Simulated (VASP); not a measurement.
**H4CN2O: single point with PBE**

The system is H4CN2O.

```
H C N O
1.0
     5.57800    0.00000    0.00000
     0.00000    5.57800    0.00000
     0.00000    0.00000    4.68600
H C N O
8 2 4 2
Direct
  0.25971 0.75971 0.28423
  0.75971 0.74029 0.71577
  0.74029 0.24029 0.28423
  0.24029 0.25971 0.71577
  0.14358 0.64358 0.96293
  0.64358 0.85642 0.03707
  0.85642 0.35642 0.96293
  0.35642 0.14358 0.03707
  0.00000 0.50000 0.33030
  0.50000 0.00000 0.66970
  0.14598 0.64598 0.18041
  0.64598 0.85402 0.81959
  0.85402 0.35402 0.18041
  0.35402 0.14598 0.81959
  0.00000 0.50000 0.60189
  0.50000 0.00000 0.39811
```

The cell isn't the ideal one: ions relaxed at fixed cell.

| Quantity | Value |
| --- | --- |
| Program | VASP 6.6.1 |
| Task | single point |
| Functional | PBE |
| Potentials or basis | VASP PAW PBE potentials, release 64 (H, C, N, O) |
| Cutoff | 520 eV |
| k mesh | 4 × 4 × 5 |
| Occupations | fermi-dirac, width 0.02 eV |
| Spin | no spin polarisation |
| Dipole correction | no |
| Further INCAR settings | LREAL = Auto; ALGO = Normal; EDIFF = 1e-07; NBANDS = 38 |

```yaml
Pressure: 1.0 GPa
Largest_force: 0.312 eV/Å
Band_gap_on_the_k_mesh: 5.13 eV, direct
```

Forces in eV/Å, atoms in the order of the input:
```
H   -0.011 -0.011 -0.013
H   -0.011  0.011  0.013
H    0.011  0.011 -0.013
H    0.011 -0.011  0.013
H    0.002  0.002  0.014
H    0.002 -0.002 -0.014
H   -0.002 -0.002  0.014
H   -0.002  0.002 -0.014
C    0.000  0.000 -0.256
C    0.000  0.000  0.256
N    0.035  0.035 -0.024
N    0.035 -0.035  0.024
N   -0.035 -0.035 -0.024
N   -0.035  0.035  0.024
O    0.000  0.000  0.312
O    0.000  0.000 -0.312
```

Stress tensor (GPa, compression positive):
```
0.81 0.00 0.00
0.00 0.81 0.00
0.00 0.00 1.50
```

Levels at points of the mesh, in eV from the valence-band top:
| k point | band 22 | band 23 | band 24 | band 25 | band 26 | band 27 |
| --- | --- | --- | --- | --- | --- | --- |
| (0.00, 0.00, 0.00) | -0.63 | -0.63 | 0.00 | 5.13 | 5.84 | 5.84 |
| (0.50, 0.00, 0.00) | -0.76 | -0.31 | -0.31 | 5.59 | 5.59 | 6.73 |
| (0.50, 0.50, 0.00) | -0.67 | -0.24 | -0.24 | 5.48 | 5.48 | 7.07 |

It took 2.6 min on 1 thread of Intel(R) Xeon(R) Platinum 8259CL CPU @ 2.50GHz (Skylake/Cascade Lake), with other jobs on the host, peak memory 0.27 GiB.

Caveat: an odd mesh through Γ misses points on the zone boundary, where band edges often lie.
